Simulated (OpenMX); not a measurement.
A run of OpenMX 3.8.5 is set up as follows.

TaRu.dat

```
System.CurrrentDirectory             ./
System.Name                          TaRu
DATA.PATH                            ./DFT_DATA13
level.of.stdout                      1
level.of.fileout                     0
Species.Number                       2
<Definition.of.Atomic.Species
  Ta  Ta7.0-s3p2d2f1         Ta_PBE13
  Ru  Ru7.0-s3p2d2           Ru_PBE13
Definition.of.Atomic.Species>

Atoms.Number                         2
Atoms.SpeciesAndCoordinates.Unit     FRAC
<Atoms.SpeciesAndCoordinates
    1  Ta    0.5000000000    0.5000000000    0.5000000000   6.500  6.500
    2  Ru    0.0000000000    0.0000000000    0.0000000000   7.000  7.000
Atoms.SpeciesAndCoordinates>

Atoms.UnitVectors.Unit               Ang
<Atoms.UnitVectors
     1.6758892594   -2.3724272311    0.0000000000
     1.6758892594    2.3724272311    0.0000000000
     0.0000000000    0.0000000000    4.2171980051
Atoms.UnitVectors>

scf.XcType                           GGA-PBE
scf.SpinPolarization                 off
scf.ElectronicTemperature            580.226
scf.energycutoff                     400.0
scf.maxIter                          100
scf.EigenvalueSolver                 band
scf.Kgrid                            7 7 5
scf.Mixing.Type                      rmm-diisk
scf.Init.Mixing.Weight               0.05
scf.Min.Mixing.Weight                0.001
scf.Max.Mixing.Weight                0.3
scf.Mixing.History                   25
scf.Mixing.StartPulay                8
scf.criterion                        1.0e-8
scf.stress.tensor                    on
MD.Type                              nomd
```

Potentials or basis: OpenMX 2013 PBE set, Ta7.0-s3p2d2f1, Ru7.0-s3p2d2, grid cutoff 400 Ry.

Launch:

```bash
$ openmx TaRu.dat -nt 1 > TaRu.std
```

Task: Predict the pressure.

Result: -8.9 GPa.

Task: What does it give for the band gap on the k mesh?

Result: None (metal or under the smearing width).

Task: What does it give for the Mulliken charges?

Result: Ta +0.09; Ru -0.09 e.

Caveat: the basis of atomic orbitals isn't converged, which shifts pressures, moduli and gaps. Spin-orbit coupling is left out, which matters for the levels of Ta.

Time and hardware: a run of the PBE single point behind this (2 atoms in its input) needed 2 min of wall time on one thread of Arm Neoverse V1. The host was shared with other jobs, which can slow a run.
